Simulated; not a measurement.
# SnF4: the band gap up the ladder of functionals

The task here is to estimate one member of a computed series from the others.

The runs shown are made with an electronic-structure code. PAW datasets, plane waves. Spin-unpolarised throughout; all numbers are computed.

**Starting point**

The cell was relaxed beforehand with r2SCAN+rVV10.

It is tetragonal, I4/mmm (No. 139); a = 4.062 Å, c = 7.670 Å in the conventional setting, 12.66 Å³ an atom. Around Sn lie 6 F at 1.89–2.03 Å; around F lie 1 Sn at 1.89 Å; around F lie 2 Sn at 2.03 Å.

As a file:

```cif
data_structure
_symmetry_space_group_name_H-M 'P 1'
_symmetry_Int_Tables_number 1
_cell_length_a 4.7916
_cell_length_b 4.7916
_cell_length_c 4.7916
_cell_angle_alpha 129.839
_cell_angle_beta 129.839
_cell_angle_gamma 73.665
_cell_volume 63.29
loop_
_atom_site_label
_atom_site_type_symbol
_atom_site_fract_x
_atom_site_fract_y
_atom_site_fract_z
_atom_site_occupancy
Sn1 Sn 0.00000 0.00000 0.00000 1
F1 F 0.24625 0.24625 0.00000 1
F2 F 0.75375 0.75375 0.00000 1
F3 F 0.50000 0.00000 0.50000 1
F4 F 0.00000 0.50000 0.50000 1
```

Set-up of the first run:

The input, input.yaml:

```yaml
crystal:
  lattice:
    - [-2.0311349784, 2.0311349784, 3.835153057]
    - [2.0311349784, -2.0311349784, 3.835153057]
    - [2.0311349784, 2.0311349784, -3.835153057]
  atoms:
    - { symbol: Sn, position: [0.0, 0.0, 0.0] }
    - { symbol: F, position: [0.2462467604, 0.2462467604, 0.0] }
    - { symbol: F, position: [0.7537532396, 0.7537532396, 0.0] }
    - { symbol: F, position: [0.5, 0.0, 0.5] }
    - { symbol: F, position: [0.0, 0.5, 0.5] }
kpoints:
  mp_grid: { grid: [8, 8, 8] }
  band_path:
    path:
      - [[0.0, 0.0, 0.0], [1.386222200399e-17, -1.386222200399e-17, 0.5], [0.25, 0.25, 0.25], [-1.922882714701e-19, 0.5, 1.922882714701e-19], [0.0, 0.0, 0.0], [0.5, 0.5, -0.5], [0.3201216581892, 0.6798783418108, -0.3201216581892]]
      - [[-0.3201216581892, 0.3201216581892, 0.3201216581892], [0.0, 0.0, 0.0]]
      - [[1.386222200399e-17, -1.386222200399e-17, 0.5], [-0.1402433163783, 0.1402433163783, 0.5]]
      - [[0.5, 0.5, -0.1402433163783], [0.5, 0.5, -0.5]]
    npoints: 10
hamiltonian:
  xc: pbe
scf:
  occupations: { method: fermi_dirac, width: 0.02 }
  n_extra_bands: 5
output:
  forces: true
  stress: true
  eigenvalues: true
```

Started as:

```sh
> dft run input.yaml --threads 2 --pin off --max-ram 29491MiB --backend cpu --events-out ev --progress --plain --runs-dir out
```

Steps of the session up to this table: PBE band path; r2SCAN at the same geometry; HSE06; PBE+SOC at the same geometry; PBE0 at the same geometry; Single point with LDA; DDH-PBE0 at the same geometry; Hartree-Fock.

One of the session's tables, all rows but one given; the rest of the session is left out.

```
       level  gap (eV)
         PBE      3.47
      r2SCAN      4.22
       HSE06      5.67
     PBE+SOC      3.47
        PBE0         ?
         LDA      3.24
    DDH-PBE0      8.27
Hartree-Fock     16.09
```

**Question.** Estimate the row for PBE0.

As computed: gap (eV): 6.43. In the column «gap (eV)» it lies between HSE06 (5.67) and DDH-PBE0 (8.27).

Meshes: PBE 8×8×8, r2SCAN 8×8×8, HSE06 6×6×6, PBE+SOC 8×8×8, PBE0 6×6×6, LDA 8×8×8, DDH-PBE0 6×6×6, Hartree-Fock 6×6×6

Against HSE06, PBE is short by 2.20 eV, at 61 % of it, and r2SCAN 75 %. PBE0 lies 0.76 eV above HSE06, which differs from it by screening the long-range exchange.

Caveats from the session: Warnings in the runs' records: stress exchange threshold loose, stress scf threshold loose.

Timing: 8 timed runs behind this (inputs of 5 atoms) took 2.5 s to 2.6 min of wall time each (median 65 s), on 2 threads of AMD EPYC 7R13 (Zen 3), plus one NVIDIA H100 GPU for 5 of the runs. Of these: LDA single point, 2.5 s on 2 threads; PBE band structure, 3.4 s on 2 threads; r2SCAN single point, 6.1 s on 2 threads; HSE06 single point, 80 s on one NVIDIA H100 GPU, with 2 threads; PBE0 single point, 2.1 min on one NVIDIA H100 GPU, with 2 threads. This isn't a like-for-like benchmark. The hosts were shared with other jobs. The program was a development build.
